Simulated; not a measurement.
ZrTiN2 under changes of volume

One of the cells (10.980 Å³/atom); the others are scaled copies at fixed shape and fractional positions:

```
Zr Ti N
1.0
     1.57391    0.90870    5.11815
    -1.57391    0.90870    5.11815
     0.00000   -1.81740    5.11815
Zr Ti N
1 1 2
Direct
  0.50000 0.50000 0.50000
  0.00000 0.00000 0.00000
  0.25633 0.25633 0.25633
  0.74367 0.74367 0.74367
```

The cell comes from a database or a generator and needn't be the stable form of this composition.

```yaml
Program: an electronic-structure code
Functional: PBEsol
Potentials_or_basis: built-in PAW
Cutoff: "420 eV (not typed: the program's choice for these potentials)"
k_mesh: 10 × 10 × 10
Occupations: fermi-dirac, width 0.05 eV
Spin: no spin polarisation
```

```csv
volume (Å³/atom),energy over the lowest point (meV/atom),pressure (GPa),largest force (eV/Å)
10.321,4.31,6.3,0.047
10.541,0.00,0.1,0.103
10.760,3.71,-5.4,0.155
10.980,14.62,-10.4,0.202
11.200,31.98,-14.8,0.245
11.419,55.10,-18.8,0.284
11.639,?,?,?
```

Q: What does the run at 11.639 Å³/atom give?

A: Energy over the lowest point 83.37 meV/atom; pressure -22.3 GPa; largest force 0.320 eV/Å.

Worked out: A Birch-Murnaghan fit of order 3 (a polynomial in V^(-2/3)) to the other rows has its minimum at 10.54 Å³/atom with B0 = V·E''(V) = 279 GPa and B' = 4.1 at fixed shape and positions, which overstates the stiffness. It gives 83.53 meV/atom at 11.639 Å³/atom, against the run's 83.37, and -dE/dV = -22.5 GPa, against -22.3.

Energies are extrapolated to zero smearing.

Caveats: the PAW data sets come from PBE, with cores solved anew for the run's functional, which leaves a small shift of forces and pressure.

Run times: 7 timed runs behind this (PBEsol single point; inputs of 4 atoms) needed 4.7 to 8.2 s of wall time each (median 5.7 s), on one thread of Intel Xeon at 2.3 GHz. Launch command: `dft run input.yaml --threads 1 --pin off --max-ram 3584MiB --backend cpu --events-out ev --progress --plain --runs-dir out`. The hosts were shared, so the times are rough. The program was a development build.
